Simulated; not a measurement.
**KRbTi4P6O24: field gradients at two levels of theory**

Cell: a computed structure from the Materials Project (it need not be an observed phase).

```
K Rb Ti P O
1.0
     4.22758    2.44079    7.87020
    -4.22758    2.44079    7.87020
     0.00000   -4.88159    7.87020
K Rb Ti P O
1 1 4 6 24
Direct
  0.00000 0.00000 0.00000
  0.50000 0.50000 0.50000
  0.65034 0.65034 0.65034
  0.15017 0.15017 0.15017
  0.34966 0.34966 0.34966
  0.84983 0.84983 0.84983
  0.46874 0.75014 0.03090
  0.75014 0.03090 0.46874
  0.03090 0.46874 0.75014
  0.24986 0.96910 0.53126
  0.96910 0.53126 0.24986
  0.53126 0.24986 0.96910
  0.01214 0.64986 0.74274
  0.64986 0.74274 0.01214
  0.74274 0.01214 0.64986
  0.15037 0.51213 0.24238
  0.51213 0.24238 0.15037
  0.24238 0.15037 0.51213
  0.98786 0.35014 0.25726
  0.35014 0.25726 0.98786
  0.25726 0.98786 0.35014
  0.84963 0.48787 0.75762
  0.48787 0.75762 0.84963
  0.75762 0.84963 0.48787
  0.20019 0.43031 0.56852
  0.43031 0.56852 0.20019
  0.56852 0.20019 0.43031
  0.93069 0.70148 0.06857
  0.70148 0.06857 0.93069
  0.06857 0.93069 0.70148
  0.79981 0.56969 0.43148
  0.56969 0.43148 0.79981
  0.43148 0.79981 0.56969
  0.06931 0.29852 0.93143
  0.29852 0.93143 0.06931
  0.93143 0.06931 0.29852
```

Atoms are numbered from 1 in the order listed; like atoms form one site, named after its first atom.

First run. Method: Kohn–Sham DFT, PBE, plane waves and PAW, scalar-relativistic, 420 eV cutoff, Γ-centred 3×3×3 k-points, Fermi–Dirac smearing 0.02 eV.

| site | atom | V_zz (10²¹ V/m²) | η |
| --- | --- | --- | --- |
| K | 1 | -2.79 | 0.00 |
| Rb | 2 | -8.05 | 0.00 |
| Ti3 | 3 | -0.48 | 0.00 |
| Ti4 | 4 | -0.60 | 0.00 |
| P | 7 | 0.66 | 0.95 |
| O13 | 13 | 9.60 | 0.10 |
| O16 | 16 | 9.56 | 0.10 |
| O25 | 25 | 9.96 | 0.08 |
| O28 | 28 | 9.88 | 0.10 |

Second run. The same atoms and settings, except that the functional is r2SCAN and the cutoff is 500 eV.

(1) Given the first result, estimate the second.

## Answers

(1) 

| site | atom | V_zz | η | change of V_zz |
| --- | --- | --- | --- | --- |
| K | 1 | -3.00 | 0.00 | -0.21 |
| Rb | 2 | -8.68 | 0.00 | -0.63 |
| Ti3 | 3 | -0.49 | 0.00 | -0.01 |
| Ti4 | 4 | -0.61 | 0.00 | -0.01 |
| P | 7 | -0.65 | 0.89 | – |
| O13 | 13 | 9.80 | 0.10 | +0.20 |
| O16 | 16 | 9.76 | 0.11 | +0.20 |
| O25 | 25 | 10.23 | 0.07 | +0.27 |
| O28 | 28 | 10.13 | 0.10 | +0.25 |

The largest change of V_zz along a kept axis is on Rb, from -8.05 to -8.68. In per cent, |V_zz| changes by +7 on K, +8 on Rb, +2 on Ti, +2 to +3 on O (all sites that start above 0.5, bar those whose gradient vanishes or changes sign or whose main axis turns by over 40°). On P the largest principal value lies along another axis in the second run, so the two V_zz can't be compared directly.

Without spin–orbit coupling (the program notes it for Rb) the gradients can shift by some per cent, and by up to a factor of two, as the program warns.
For the second run: At this cell the principal stresses reach 5 GPa in size with r2SCAN, which can matter for small gradients. The largest force is 0.4 eV/Å, so the atoms aren't at the calculated equilibrium and relaxing them would move these values.

Run times: of two timed runs behind this (inputs of 36 atoms), the shorter took 61 s of wall time and the longer 2.1 min, on one thread of Arm Neoverse V2. Launch command: `dft run input.yaml --threads 1 --pin off --max-ram 2560MiB --backend cpu --events-out ev --progress --plain --runs-dir out`. The hosts were shared, and the program was a development build.
